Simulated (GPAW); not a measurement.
# MnPt3 (Pm-3m) in GPAW: phonons with PBE

Aim: the phonons of MnPt3 with PBE.

All numbers are computed with GPAW 26.7.0; they aren't measurements. Logs are shortened: lines on timing, memory, paths and dates and some standing lists are left out, and cuts for length are marked. The log counts tension as positive stress, the text compression.

## Step 1: The crystal as given

Symmetry: Pm-3m, No. 221, cubic system. Conventional cell: a = 3.900 Å, b = 3.900 Å, c = 3.900 Å, α = 90.00°, β = 90.00°, γ = 90.00°. Pt (site symmetry 4/mmm) is surrounded by 8 Pt at 2.76 Å and 4 Mn at 2.76 Å. Around Mn (site symmetry m-3m) lie 12 Pt at 2.76 Å.

## Step 2: Phonons, PBE, collinear spin, ferromagnetic start

Contents of run.py:

```python
import json
import numpy as np
from ase import Atoms
from ase.constraints import FixSymmetry
from ase.io import read, write
from ase.optimize import BFGS
from phonopy import Phonopy
from phonopy.structure.atoms import PhonopyAtoms
from gpaw import GPAW, PW

atoms = read('POSCAR')
atoms.set_initial_magnetic_moments([0.0, 0.0, 0.0, 4.0])

calc = GPAW(mode=PW(510),
            xc='PBE',
            kpts={'size': (5, 5, 5), 'gamma': True},
            occupations={'name': 'fermi-dirac', 'width': 0.05},
            nbands=54,
            convergence={'density': 1e-06, 'eigenstates': 1e-09},
            maxiter=150,
            txt='gpaw.txt')
atoms.calc = calc
atoms.set_constraint(FixSymmetry(atoms))
BFGS(atoms, trajectory='relax.traj', logfile='-').run(fmax=0.005, steps=40)
atoms.set_constraint()
energy = atoms.get_potential_energy()
forces = atoms.get_forces()
stress = atoms.get_stress()
calc.write('gs.gpw')
write('result.traj', atoms)
print('Cell:', atoms.cell.cellpar().round(4))
print(atoms.get_scaled_positions().round(5))

def force_constants(scale):
    unit = PhonopyAtoms(symbols=atoms.get_chemical_symbols(), cell=atoms.cell[:] * scale**(1 / 3),
                        scaled_positions=atoms.get_scaled_positions(),
                        magnetic_moments=atoms.get_initial_magnetic_moments())
    ph = Phonopy(unit, supercell_matrix=np.diag([1, 1, 1]), primitive_matrix=np.eye(3), symprec=1e-4)
    ph.generate_displacements(distance=0.01)
    forces = []
    for i, sc in enumerate(ph.supercells_with_displacements):
        a = Atoms(sc.symbols, cell=sc.cell, scaled_positions=sc.scaled_positions, pbc=True,
                  magmoms=sc.magnetic_moments)
        c = GPAW(mode=PW(510),
                 xc='PBE',
                 kpts={'size': (5, 5, 5), 'gamma': True},
                 occupations={'name': 'fermi-dirac', 'width': 0.05},
                 nbands=54,
                 convergence={'density': 1e-06, 'eigenstates': 1e-09},
                 maxiter=150,
                 txt=f'disp-{scale:.3f}-{i:02d}.txt')
        a.calc = c
        f = a.get_forces()
        forces.append(f - f.mean(axis=0))
        print(f'displacement {i}: drift', f.mean(axis=0).round(5), flush=True)
    ph.forces = forces
    ph.produce_force_constants()
    ph.symmetrize_force_constants()
    return ph

qpoints = [[0.0, 0.0, 0.0]]
results = {}
for scale in [1.0]:
    ph = force_constants(scale)
    ph.run_qpoints(qpoints)
    nu = ph.qpoints.frequencies * 33.35641  # THz to cm^-1
    results[f'{scale:.3f}'] = nu.tolist()
    for qp, f in zip(qpoints, nu):
        print(scale, np.round(qp, 4), f.round(2))
json.dump(results, open('phonons.json', 'w'))
```

Contents of POSCAR:

```
MnPt3
1.0
    3.9000000000      0.0000000000      0.0000000000
    0.0000000000      3.9000000000      0.0000000000
    0.0000000000      0.0000000000      3.9000000000
Pt Mn
3 1
Direct
    0.5000000000      0.5000000000      0.0000000000
    0.5000000000      0.0000000000      0.5000000000
    0.0000000000      0.5000000000      0.5000000000
    0.0000000000      0.0000000000      0.0000000000
```

Potentials or basis: GPAW PAW data sets (gpaw-data 1.2.1), pw.

Run with:

```
$ OMP_NUM_THREADS=1 python run.py
```

gpaw.txt:

```text
__  _  _
 | _ |_)|_||  |
 |__||  | ||/\| - 26.7.0

Input parameters:
  mode=PW(ecut=510.0),
  convergence={'density': 1e-06, 'eigenstates': 1e-09},
  kpts=MonkhorstPack(size=(5, 5, 5), gamma=True),
  maxiter=150,
  nbands=54,
  occupations=Occupations(name='fermi-dirac', width=0.05),
  xc=XC(name='PBE')

Diagonalizing LCAO Hamiltonian
Converting LCAO to pw mode
   .---------.
  /|         |
 * |         |
 | |         |
 |Pt         |
 | .--Pt-----.
 |/    Pt   /
 Mn--------*

Atoms  # Å, Bohr magnetons
|   | symbol |        x |        y |        z |    initial magnetic moments |
|---|--------|----------|----------|----------|-----------------------------|
| 0 |     Pt | 1.950000 | 1.950000 | 0.000000 | ( 0.0000,  0.0000,  0.0000) |
| 1 |     Pt | 1.950000 | 0.000000 | 1.950000 | ( 0.0000,  0.0000,  0.0000) |
| 2 |     Pt | 0.000000 | 1.950000 | 1.950000 | ( 0.0000,  0.0000,  0.0000) |
| 3 |     Mn | 0.000000 | 0.000000 | 0.000000 | ( 0.0000,  0.0000,  4.0000) |

Unit cell  # Å
| periodic |        x |        y |        z |  lengths |    angles |
|----------|----------|----------|----------|----------|-----------|
|      yes | 3.900000 | 0.000000 | 0.000000 | 3.900000 | 90.000000 |
|      yes | 0.000000 | 3.900000 | 0.000000 | 3.900000 | 90.000000 |
|      yes | 0.000000 | 0.000000 | 3.900000 | 3.900000 | 90.000000 |

Number of symmetries: 48
Symmetry operations  # r_c * U_cc + t_c -> r_c
|    | kind |            matrix            |
|----|------|------------------------------|
|  0 |  E   |  1, 0, 0,  0, 1, 0,  0, 0, 1 |
|  1 |  σ   |  1, 0, 0,  0, 1, 0,  0, 0,-1 |
|  2 |  σ   |  1, 0, 0,  0, 0, 1,  0, 1, 0 |
|  3 |  C4  |  1, 0, 0,  0, 0, 1,  0,-1, 0 |
|  4 |  C4  |  1, 0, 0,  0, 0,-1,  0, 1, 0 |
|  5 |  σ   |  1, 0, 0,  0, 0,-1,  0,-1, 0 |
|  6 |  σ   |  1, 0, 0,  0,-1, 0,  0, 0, 1 |
|  7 |  C2  |  1, 0, 0,  0,-1, 0,  0, 0,-1 |
|  8 |  σ   |  0, 1, 0,  1, 0, 0,  0, 0, 1 |
|  9 |  C2  |  0, 1, 0,  1, 0, 0,  0, 0,-1 |
| 10 |  C3  |  0, 1, 0,  0, 0, 1,  1, 0, 0 |
| 11 |  S6  |  0, 1, 0,  0, 0, 1, -1, 0, 0 |
| 12 |  S6  |  0, 1, 0,  0, 0,-1,  1, 0, 0 |
| 13 |  C3  |  0, 1, 0,  0, 0,-1, -1, 0, 0 |
| 14 |  C4  |  0, 1, 0, -1, 0, 0,  0, 0, 1 |
| 15 |  S4  |  0, 1, 0, -1, 0, 0,  0, 0,-1 |
| 16 |  C3  |  0, 0, 1,  1, 0, 0,  0, 1, 0 |
| 17 |  S6  |  0, 0, 1,  1, 0, 0,  0,-1, 0 |
| 18 |  σ   |  0, 0, 1,  0, 1, 0,  1, 0, 0 |
| 19 |  C4  |  0, 0, 1,  0, 1, 0, -1, 0, 0 |
| 20 |  C2  |  0, 0, 1,  0,-1, 0,  1, 0, 0 |
| 21 |  S4  |  0, 0, 1,  0,-1, 0, -1, 0, 0 |
| 22 |  S6  |  0, 0, 1, -1, 0, 0,  0, 1, 0 |
| 23 |  C3  |  0, 0, 1, -1, 0, 0,  0,-1, 0 |
| 24 |  S6  |  0, 0,-1,  1, 0, 0,  0, 1, 0 |
| 25 |  C3  |  0, 0,-1,  1, 0, 0,  0,-1, 0 |
| 26 |  C4  |  0, 0,-1,  0, 1, 0,  1, 0, 0 |
| 27 |  σ   |  0, 0,-1,  0, 1, 0, -1, 0, 0 |
| 28 |  S4  |  0, 0,-1,  0,-1, 0,  1, 0, 0 |
| 29 |  C2  |  0, 0,-1,  0,-1, 0, -1, 0, 0 |
| 30 |  C3  |  0, 0,-1, -1, 0, 0,  0, 1, 0 |
| 31 |  S6  |  0, 0,-1, -1, 0, 0,  0,-1, 0 |
| 32 |  C4  |  0,-1, 0,  1, 0, 0,  0, 0, 1 |
| 33 |  S4  |  0,-1, 0,  1, 0, 0,  0, 0,-1 |
| 34 |  S6  |  0,-1, 0,  0, 0, 1,  1, 0, 0 |
| 35 |  C3  |  0,-1, 0,  0, 0, 1, -1, 0, 0 |
| 36 |  C3  |  0,-1, 0,  0, 0,-1,  1, 0, 0 |
| 37 |  S6  |  0,-1, 0,  0, 0,-1, -1, 0, 0 |
| 38 |  σ   |  0,-1, 0, -1, 0, 0,  0, 0, 1 |
| 39 |  C2  |  0,-1, 0, -1, 0, 0,  0, 0,-1 |
| 40 |  σ   | -1, 0, 0,  0, 1, 0,  0, 0, 1 |
| 41 |  C2  | -1, 0, 0,  0, 1, 0,  0, 0,-1 |
| 42 |  C2  | -1, 0, 0,  0, 0, 1,  0, 1, 0 |
| 43 |  S4  | -1, 0, 0,  0, 0, 1,  0,-1, 0 |
| 44 |  S4  | -1, 0, 0,  0, 0,-1,  0, 1, 0 |
| 45 |  C2  | -1, 0, 0,  0, 0,-1,  0,-1, 0 |
| 46 |  C2  | -1, 0, 0,  0,-1, 0,  0, 0, 1 |
| 47 |  i   | -1, 0, 0,  0,-1, 0,  0, 0,-1 |

BZ-sampling:
  Number of BZ points: 125
  Number of IBZ points: 10

  Monkhorst-Pack size: [5, 5, 5]
  Monkhorst-Pack shift: [0, 0, 0]

K-points  # in reciprocal-cell coordinates
|   |                                coordinates |     weight |
|---|--------------------------------------------|------------|
| 0 | (  0.00000000,   0.00000000,   0.00000000) | 0.00800000 |
| 1 | (  0.20000000,   0.00000000,   0.00000000) | 0.04800000 |
| 2 | (  0.20000000,   0.20000000,   0.00000000) | 0.09600000 |
| 3 | (  0.20000000,   0.20000000,   0.20000000) | 0.06400000 |
| 4 | (  0.40000000,   0.00000000,   0.00000000) | 0.04800000 |
| 5 | (  0.40000000,   0.20000000,   0.00000000) | 0.19200000 |
| 6 | (  0.40000000,   0.20000000,   0.20000000) | 0.19200000 |
| 7 | (  0.40000000,   0.40000000,   0.00000000) | 0.09600000 |
| 8 | (  0.40000000,   0.40000000,   0.20000000) | 0.19200000 |
| 9 | (  0.40000000,   0.40000000,   0.40000000) | 0.06400000 |

Plane wave coefficients: 1562
Cutoff: 510.0 eV

Spin-components: 2 (collinear spins)
Bands:           54
Projectors:      24
Spin-degeneracy: 1
Datatype:        complex128

Parallelization:
  kpt:    1
  domain: 1
  band:   1

Density:
  Valence electrons: 63.0
  Components: 2
  Grid points: [21 21 21]
  Charge: 0.0  # |e|

Potential:
  Grid points: [21 21 21]

species:
  Pt:
    name:    Platinum
    Z:       78.0
    valence: 16
    core:    62
    charge:  0.0  # [|e|]
    compensation charges:
      type: gauss
      rc: 0.41  # [Å]
      lmax: 2
    cutoffs:
      filter: 2.26  # [Å]
      core: 2.26  # [Å]
    projectors
    | kind |    occ | energy [eV] | rcut [Å] |
    |------|--------|-------------|----------|
    |   6s |  1.000 |      -5.628 |    1.307 |
    |   5p |  6.000 |     -56.051 |    1.371 |
    |   6p |  0.000 |      -0.845 |    1.371 |
    |   5d |  9.000 |      -6.153 |    1.307 |
    |    s |        |      21.583 |    1.307 |
    |    d |        |      21.058 |    1.307 |

    Using partial waves for Pt as LCAO basis

  Mn:
    name:    Manganese
    Z:       25.0
    valence: 15
    core:    10
    charge:  0.0  # [|e|]
    compensation charges:
      type: gauss
      rc: 0.38  # [Å]
      lmax: 2
    cutoffs:
      filter: 2.14  # [Å]
      core: 0.86  # [Å]
    projectors
    | kind |    occ | energy [eV] | rcut [Å] |
    |------|--------|-------------|----------|
    |   3s |  2.000 |     -85.859 |    1.275 |
    |   4s |  2.000 |      -5.106 |    1.275 |
    |   3p |  6.000 |     -54.597 |    1.281 |
    |   4p |  0.000 |      -1.371 |    1.281 |
    |   3d |  5.000 |      -6.771 |    1.138 |
    |    d |        |      20.441 |    1.138 |

    Using partial waves for Mn as LCAO basis

Reference energy: -1532640.176375  # eV

eigensolver:
  PPCG
  Converge bands: occupied
  niter=2

density mixing:
  MSR1-Mixer
  Pratt-step length: 0.05
  Maximum mixing coefficient: 0.75
  Old densities: 10
  SVD Regularization: 0.005
  Good broyden scale: 1.0
  Trust region scale: 1.0
  Backstep threshold: 4.0
  History deletion threshold: 6.0
  Fourier metric: weight=20.0, sigma=0.015

occupation numbers:
  Fermi-Dirac:
    width: 0.0500  # eV

poisson solver:
  ecut: 4080.0  # eV

xc functional:
  name: PBE with 2 nearest neighbor stencil

convergence criteria:
- Maximum integral of absolute [dens]ity change: 1e-06 electrons / valence electron
- Maximum integral of absolute [eigenst]ate change: 1e-09 eV^2 / valence electron
- Maximum [total energy] change in last 3 cyles: 0.0005 eV / valence electron
maximum number of iterations: 150

SCF iterations
|iter     | |      energy | eigst |  dens |  magmom |
|---------|-|-------------|-------|-------|---------|
|iter:   1| |  -33.917331 | +0.42 |       |  +4.0026|
|iter:   2| |  -31.533614 | -1.57 | -0.85 |  +3.9489|
|iter:   3| |  -30.947703 | -2.82 | -1.17 |  +3.9706|
|iter:   4| |  -30.386195 | -2.51 | -1.30 |  +4.0006|
|iter:   5| |  -30.232896 | -2.75 | -1.55 |  +3.9424|
|iter:   6| |  -30.226762 | -3.84 | -1.91 |  +3.9425|
|iter:   7| |  -30.234271c| -3.13 | -1.96 |  +4.0013|
|iter:   8| |  -30.237410c| -3.54 | -2.24 |  +4.0639|
|iter:   9| |  -30.238595c| -4.58 | -2.62 |  +4.0973|
|iter:  10| |  -30.239880c| -4.22 | -2.77 |  +4.1749|
|iter:  11| |  -30.240062c| -5.72 | -3.12 |  +4.1979|
|iter:  12| |  -30.240212c| -5.93 | -3.43 |  +4.2191|
|iter:  13| |  -30.240192c| -6.30 | -3.82 |  +4.2191|
|iter:  14| |  -30.240190c| -7.71 | -4.26 |  +4.2206|
|iter:  15| |  -30.240187c| -8.22 | -4.63 |  +4.2205|
|iter:  16| |  -30.240188c| -8.81 | -5.10 |  +4.2206|
|iter:  17| |  -30.240188c| -9.65c| -6.00 |  +4.2206|
|iter:  18| |  -30.240188c|-10.56c| -6.55c|  +4.2206|

Converged in 18 steps
Energy contributions relative to reference atoms: (reference = -1532640.176375)

Energy contributions:
  Kinetic:          -9.404988
  Coulomb:           4.906581
  Zero:             -1.399498
  External:          0.000000
  Xc:              -24.322299
  Entropy:          -0.039969
  Spinorbit:         0.000000
  ----------------------------
  Free energy:     -30.260173
  Extrapolated:    -30.240188

dipole moment: (-22.086005, -22.086005, -22.086005)  # |e|*Ang

Total magnetic moment: (0.000000, 0.000000, 4.220555)

Local magnetic moments
|        x |        y |        z |
|----------|----------|----------|
| 0.000000 | 0.000000 | 0.153293 |  # Pt   0
| 0.000000 | 0.000000 | 0.153293 |  # Pt   1
| 0.000000 | 0.000000 | 0.153293 |  # Pt   2
| 0.000000 | 0.000000 | 3.635280 |  # Mn   3

Fermi level: 11.120
Eigenvalues  # (at kpt = [0.000, 0.000, 0.000])
| band index |      eig [eV] | occ [0-1] |      eig [eV] | occ [0-1] |
|------------|---------------|-----------|---------------|-----------|
|          0 |       -69.810 |     1.000 |       -65.726 |     1.000 |
|        ... |               |           |               |           |
|         20 |         7.816 |     1.000 |         8.492 |     1.000 |
|         21 |         7.816 |     1.000 |         8.492 |     1.000 |
|         22 |         7.816 |     1.000 |         8.492 |     1.000 |
|         23 |         9.546 |     1.000 |        10.199 |     1.000 |
|         24 |         9.546 |     1.000 |        10.199 |     1.000 |
|         25 |        10.760 |     0.999 |        11.357 |     0.009 |
|         26 |        10.760 |     0.999 |        11.852 |     0.000 |
|         27 |        10.987 |     0.935 |        11.852 |     0.000 |
|         28 |        10.987 |     0.935 |        11.852 |     0.000 |
|         29 |        10.987 |     0.935 |        13.149 |     0.000 |
|         30 |        11.220 |     0.118 |        13.149 |     0.000 |
|         31 |        11.689 |     0.000 |        13.149 |     0.000 |
|         32 |        11.689 |     0.000 |        13.373 |     0.000 |
|         33 |        11.689 |     0.000 |        13.373 |     0.000 |
|         34 |        12.950 |     0.000 |        13.772 |     0.000 |
|        ... |               |           |               |           |
|         53 |        32.296 |     0.000 |        32.892 |     0.000 |

No gap
No difference between direct/indirect transitions

Forces  # eV/Ang
|        x |        y |        z |
|----------|----------|----------|
|  0.00000 | -0.00000 |  0.00000 |  # Pt   0
|  0.00000 |  0.00000 |  0.00000 |  # Pt   1
|  0.00000 |  0.00000 | -0.00000 |  # Pt   2
| -0.00000 | -0.00000 | -0.00000 |  # Mn   3

Stress tensor  # eV/Ang^3
|         x |         y |         z |
|-----------|-----------|-----------|
| -0.030844 | -0.000000 |  0.000000 |
| -0.000000 | -0.030844 |  0.000000 |
|  0.000000 |  0.000000 | -0.030844 |

# Writing to gs.gpw (mode='')
```

Run time: 5.9 min. Hardware: 1 thread of Arm Neoverse V2, shared host; peak memory 0.38 GiB.

What came out:

| Quantity | Value |
| --- | --- |
| Free energy | -30.2602 eV |
| Pressure after relaxing | 4.9 GPa |
| Band gap on the k mesh | none (metal or under the smearing width) |
| Net moment | 4.22 μB per cell |
| Site moments | Pt +0.15; Mn +3.64 μB |
| Highest phonon frequency at Γ | 205 cm⁻¹ |

Final structure:
```yaml
crystal:
  lattice:
    - [3.90000, 0.00000, 0.00000]
    - [0.00000, 3.90000, 0.00000]
    - [0.00000, 0.00000, 3.90000]
  atoms:
    - { symbol: Pt, position: [0.50000, 0.50000, 0.00000] }
    - { symbol: Pt, position: [0.50000, 0.00000, 0.50000] }
    - { symbol: Pt, position: [0.00000, 0.50000, 0.50000] }
    - { symbol: Mn, position: [0.00000, 0.00000, 0.00000] }
```

Levels at points of the mesh, in eV from the Fermi level:
Spin up:
```tsv
k point	band 30	band 31	band 32	band 33	band 34	band 35	band 36	band 37
(0.00, 0.00, 0.00)	-0.13	0.10	0.57	0.57	0.57	1.83	1.83	1.83
```
Spin down:
| k point | band 26 | band 27 | band 28 | band 29 | band 30 | band 31 | band 32 | band 33 |
| --- | --- | --- | --- | --- | --- | --- | --- | --- |
| (0.00, 0.00, 0.00) | 0.24 | 0.73 | 0.73 | 0.73 | 2.03 | 2.03 | 2.03 | 2.25 |

Phonon frequencies in cm⁻¹ (negative: imaginary):
| q point | frequencies |
| --- | --- |
| (0.000, 0.000, 0.000) | 0 0 0 112 112 112 165 165 165 205 205 205 |

Caveat: the cell is more than 3 GPa from zero pressure, which shifts response properties; the cutoff is short for stress and forces, so pressures can be off by a GPa or more. The run has no spin-orbit coupling, so splittings on Pt are missing.
